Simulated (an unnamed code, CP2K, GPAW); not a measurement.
**Sn: 3 runs at one level of theory**

```xyz
2
Lattice="4.4550 0.0000 0.0000 -3.3067 2.9854 0.0000 -0.5741 -1.4927 4.1580" Properties=species:S:1:pos:R:3 pbc="T T T"
Sn    0.0000    0.0000    0.0000
Sn    2.2275    0.0000    2.0790
```

Alike in all runs: task single point; functional PBE; k mesh 9 × 9 × 9; occupations gaussian, width 0.1 eV; no spin polarisation; no spin-orbit coupling. Pressure is positive in compression and, in plane waves, holds the error of the finite cutoff.

```
                                      program and potentials  plane-wave cutoff (eV)                                                 notes  pressure (GPa)
             unnamed, all-electron LAPW, scalar-relativistic                       -                                                     -            1.41
                  GPAW, GPAW PAW data sets (gpaw-data 1.2.1)                     600               14 valence electrons an atom on average            1.13
CP2K, POTENTIAL_UZH Sn GTH-PBE-q4; TZVP-MOLOPT-PBE-GTH basis                       -  atomic basis; 4 valence electrons an atom on average            2.44
```

The pressure spans 1.13 (GPAW, GPAW PAW data sets (gpaw-data 1.2.1)) to 2.44 GPa (CP2K, POTENTIAL_UZH Sn GTH-PBE-q4; TZVP-MOLOPT-PBE-GTH basis), with all-electron results at 1.41. Rows in atomic bases carry the error of their basis and grid, which can be large.

Differences between rows come from potentials, basis sets and numerical settings, since the functional is the same but for its coding. Runs on potential files found faulty are left out.

All three runs place this cell, which has the geometry of metallic β-tin, under modest compression, so PBE would relax it to a somewhat larger volume. That fits the functional's usual behaviour for heavier p-block metals: its gradient correction favours the inhomogeneous density of separated atoms and tends to weaken cohesion too much, leaving bonds slightly long. Because β-tin is fairly soft, even a small residual stress corresponds to a noticeable change in volume.

The sign of the pressure is therefore better established than its size. GPAW, at 1.13 GPa, lies close to the all-electron 1.41 GPa, whereas CP2K gives 2.44 GPa, an excess that may come from leaving the 4d shell in the core, from the atomic basis, or from both. The comparison thus doesn't show that explicit 4d electrons are needed for tin. Nor does a pressure at one fixed geometry bear on the delicate balance between β-tin and the more open, covalently bonded α phase, which depends on energy differences between the two structures.

Wall times with 2 atoms in the input: PBE single point in the unnamed code, 14 s on one thread of Intel Xeon at 2.7 GHz. Each time covers all that its run computed. The hosts were shared, and the unnamed code was a development build.
